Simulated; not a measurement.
**Ta2C: the effect of functional**

Ta2C:

```
Ta C
1.0
     3.08505    0.00000    0.00000
    -1.54253    2.67174    0.00000
     0.00000    0.00000    4.91320
Ta C
2 1
Direct
  0.66667 0.33333 0.74799
  0.33333 0.66667 0.25201
  0.00000 0.00000 0.00000
```

The cell isn't the ideal one: volume scaled by 0.98.

Alike in all runs:

```yaml
Program: an electronic-structure code
Task: single point
Potentials_or_basis: all-electron LAPW, scalar-relativistic
Basis_error_allowed: 0.002 eV/atom
k_mesh: 10 × 10 × 6
Occupations: fermi-dirac, width 0.05 eV
Spin: no spin polarisation
```

```csv
functional,cutoff,pressure (GPa),largest force (eV/Å)
LDA,321 eV (chosen from the basis error),-2.8,0.04
PBEsol,320 eV (chosen from the basis error),2.6,0.18
r2SCAN,321 eV (chosen from the basis error),?,?
```

Q: What does the run with functional r2SCAN give?

A: Pressure 7.1 GPa; largest force 0.43 eV/Å.

Timing: 3 timed runs behind this (inputs of 3 atoms) took 27 to 39 s of wall time each, on 2 threads of Arm Neoverse V1 or Arm Neoverse V2. The hosts were shared, and the program was a development build.
